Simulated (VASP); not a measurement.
## SnSeS under changes of volume

One of the cells (25.958 Å³/atom); the others are scaled copies at fixed shape and fractional positions:

```
Sn Se S
1.0
     3.75876    0.00000    0.00000
    -1.87938    3.25518    0.00000
     0.00000    0.00000    6.36469
Sn Se S
1 1 1
Direct
  0.33333 0.66667 0.00766
  0.00000 0.00000 0.75773
  0.66667 0.33333 0.23461
```

The cell comes from a database or a generator and needn't be the stable form of this composition.

```yaml
Program: VASP 6.6.1
Functional: r2SCAN
Potentials_or_basis: VASP PAW PBE potentials, release 64 (Sn_d, Se, S)
Cutoff: 520 eV
k_mesh: 8 × 8 × 4
Occupations: gaussian, width 0.02 eV
Spin: no spin polarisation
```

| volume (Å³/atom) | energy over the lowest point (meV/atom) | pressure (GPa) | gap on the mesh (eV) | largest force (eV/Å) |
| --- | --- | --- | --- | --- |
| 24.920 | ? | ? | ? | ? |
| 25.439 | 2.53 | 1.5 | 1.34 | 0.207 |
| 25.958 | 0.00 | 0.0 | 1.29 | 0.000 |
| 26.477 | 2.06 | -1.3 | 1.25 | 0.190 |
| 26.997 | 8.20 | -2.5 | 1.21 | 0.364 |

What does the run at 24.920 Å³/atom give?

Energy over the lowest point 10.22 meV/atom; pressure 3.2 GPa; gap on the mesh 1.38 eV; largest force 0.433 eV/Å.

Worked out: A Birch-Murnaghan fit of order 2 (a polynomial in V^(-2/3)) to the other rows has its minimum at 25.98 Å³/atom with B0 = V·E''(V) = 70 GPa at fixed shape and positions, which overstates the stiffness. It gives 10.06 meV/atom at 24.920 Å³/atom, against the run's 10.22, and -dE/dV = 3.2 GPa, against 3.2. A straight line through the other rows of the gap, of slope -2.17 eV per unit of ln V, extrapolates to 1.38 eV, against the run's 1.38.

Energies are extrapolated to zero smearing.

Caveats: the PAW data sets were made with another functional, which shifts forces and pressure a little; spin-orbit coupling is left out, which moves the levels of the heavy elements.

A mesh can miss the band edges.

Cost: 5 timed runs behind this (r2SCAN equation of state; inputs of 3 atoms) took 70 to 86 s of wall time each (median 82 s), on one MPI rank of Intel Xeon 6975P-C (Granite Rapids). Launch command: `mpirun -np 1 vasp_std > vasp.out`. The hosts were shared with other jobs, which can slow a run.
